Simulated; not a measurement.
## InP: from supercell energies to defect levels (Cr on the In site)

These are results of an electronic-structure code, DFT PBE, scalar-relativistic, plane waves, PAW, not measurements. Run with 420 eV cutoff, 2×2×2 k-mesh, shifted by half a step, Gaussian smearing of 0.02 eV, collinear spin.

Host crystal, relaxed:

```yaml
crystal:
  lattice:
    - [0.00000, 2.97989, 2.97989]
    - [2.97989, 0.00000, 2.97989]
    - [2.97989, 2.97989, 0.00000]
  atoms:
    - { symbol: In, position: [0.00000, 0.00000, 0.00000] }
    - { symbol: P, position: [0.25000, 0.25000, 0.25000] }
```

The Cr on the In site was set at (0.000, 0.000, 0.000) of the host cell, in a supercell of 32 sites (847 Å³), relaxed at fixed cell in each charge q. The host's Kohn–Sham gap is 0.44 eV and its static dielectric constant 15.1 (mean). For each charge: the supercell's free energy over the neutral one with q electrons exchanged at the valence band top, F(q) − F(0) + qE_v; the image-charge term; and the term that aligns the potential far from the defect with the host's.

```
 q F(q) − F(0) + qE_v (eV) image charge (eV) alignment (eV)
+1                   -0.306              0.146          -0.136
 0                    0.000              0.000           0.000
-1                    0.552              0.146           0.111
```

Problem. Add the terms and find the levels between neighbouring charges, ε(q/q′) = [A(q′) − A(q)]/(q − q′), with and without the two corrections.

Solution. A(q): -0.297 eV for +1, 0.000 eV for 0, 0.810 eV for -1.
```
 level corrected (eV over E_v) uncorrected (eV)
(+1/0)                     0.30              0.31
(0/-1)                     0.81              0.55
```

As a check, a point charge in a simple cubic cell of this volume has q²αe²/(2εL) = 0.143 q² eV (e² = 14.40 eV Å, α = 2.837, L = 9.46 Å); the shape of the real cell can change it somewhat. The term grows as q², so it pushes donor levels down and acceptor levels up. The program doubts the alignment for q = +1, -1, so levels beside it are uncertain by about that term.

Problem. Which of these charges is lowest with the Fermi level at the valence band top, at mid-gap and at the conduction band bottom?

Solution. The line A(q) + qE_F that lies lowest gives the charge: +1 at E_F = 0.00 eV, +1 at E_F = 0.22 eV, 0 at E_F = 0.44 eV. (0/-1) falls outside this Kohn–Sham gap, so the change of charge isn't reached within it; the real gap is usually wider and may hold a localised level, while a level that comes from a carrier in the host's bands only marks the band edge and moves with it. In charge 0, -1 the cell has partly filled levels, from a carrier spread over the host's bands, a defect level that the small cell broadens into a band, or a degenerate defect level that the symmetric start can't split, so the levels beside it are doubtful. In charge -1 the extra carrier may sit in the host's bands, sampled away from their edge; a term of -0.37 eV would put the level beside it at that edge (it also undoes corrections that don't apply to a spread carrier) and isn't included above. Charges beyond those computed could lie lower near the band edges.

Problem. The neutral defect forms at 1.38 eV with atoms taken from and returned to the elements. What are the formation energies at those three Fermi levels, and what share of sites would hold the defect at 1200 K with E_F at mid-gap, if the host still stood at that temperature?

Solution. E_f = E_f(0) + A(q) + qE_F = 1.09, 1.31, 1.38 eV. In the dilute limit the share is exp(−E_f/k_BT) = exp(−1.306/0.1034) = 3.3×10⁻⁶, leaving out degeneracy and vibrational entropy. Both elements stand at their elemental potentials, a limit that the host or competing compounds often put out of reach. The small cell and the narrow Kohn–Sham gap leave errors of tenths of an eV or more, which change the share by orders of magnitude.

Timing: 7 of the runs behind this took 5.6 s to 2.6 min of wall time each (median 31 s), on 1 to 4 threads of Arm Neoverse V2 (where recorded). Among them: PBE single point, 11 s on 4 threads; PBE relaxation (3 runs), 2.3 to 2.6 min each on 4 threads. Launch command of the longest: `dft run input.yaml --threads 4 --pin off --max-ram 6144MiB --backend cpu --events-out ev --progress --plain --runs-dir out`. This isn't a like-for-like benchmark. Some machines were shared, so the times are rough. The program was a development build.
